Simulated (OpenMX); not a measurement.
**SiO2: equation of state with LDA**

Crystal: SiO2.

```
CELL_PARAMETERS angstrom
5.06109 0.00000 0.00000
-2.53054 4.38303 0.00000
0.00000 0.00000 5.54050
ATOMIC_POSITIONS crystal
Si 0.50000 0.00000 0.00000
Si 0.50000 0.50000 0.33333
Si 0.00000 0.50000 0.66667
O 0.41726 0.20863 0.16667
O 0.79137 0.20863 0.83333
O 0.20863 0.41726 0.50000
O 0.58274 0.79137 0.16667
O 0.20863 0.79137 0.83333
O 0.79137 0.58274 0.50000
```

The cell comes from a database or a generator and needn't be the stable form of this composition.

- Program: OpenMX 3.8.5
- Task: equation of state
- Functional: LDA
- Potentials or basis: OpenMX 2013 LDA set, Si7.0-s2p2d1, O6.0-s2p2d1, fixed grid of 54 × 54 × 64 points
- k mesh: 7 × 7 × 5
- Occupations: fermi-dirac, width 0.05 eV
- Spin: no spin polarisation
- Mixing scheme: rmm-diisk
- SCF threshold: 1e-08 Ha
- Solver: band
- Grid points, held for all volumes: 54 × 54 × 64

The equilibrium volume is 13.82 Å³/atom. The bulk modulus at fixed shape and positions is 180 GPa and the pressure derivative of the bulk modulus is 3.9.

Energy against volume, from the lowest point:
```csv
volume (Å³/atom),energy (meV/atom)
12.837,43.88
13.110,21.87
13.383,7.69
13.656,0.62
13.929,0.00
14.202,5.23
14.475,15.77
```

Caveat: volumes in these bases differ from converged ones by about 1 %, for some elements by several; the cell was scaled at fixed shape and fractional positions, which overstates the stiffness of a crystal with free parameters, most of all of layers and chains; the basis of atomic orbitals isn't converged, which shifts pressures, moduli and gaps.
